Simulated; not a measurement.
# Fe: the effect of functional

The system is Fe.

```xyz
1
Lattice="-1.4333 1.4333 1.4333 1.4333 -1.4333 1.4333 1.4333 1.4333 -1.4333" Properties=species:S:1:pos:R:3 pbc="T T T"
Fe    0.0000    0.0000    0.0000
```

The cell isn't the ideal one: volume scaled by 0.98.

Alike in all runs:

* Program: an electronic-structure code
* Task: single point
* Potentials or basis: all-electron LAPW, scalar-relativistic
* Cutoff: 307 eV (chosen from the basis error)
* Basis error allowed: 0.001 eV/atom
* k mesh: 13 × 13 × 13
* Occupations: fermi-dirac, width 0.05 eV
* Spin: collinear spin, ferromagnetic start
* Starting moments: [3.0] μB

One run gave: pressure -23.8 GPa; moment 2.16 μB. Which functional did it use?
A. PBEsol
B. LDA
C. r2SCAN

B.

| functional | pressure (GPa) | moment (μB) |
| --- | --- | --- |
| LDA | -23.8 | 2.16 |
| PBEsol | -16.0 | 2.19 |
| r2SCAN | -0.1 | 2.65 |

Wall-clock times: LDA single point, 6.7 s; PBEsol single point, 9.2 s; r2SCAN single point, 14 s. They ran on 2 threads of Arm Neoverse V1. Each time covers all that its run computed. The hosts were shared, and the program was a development build.
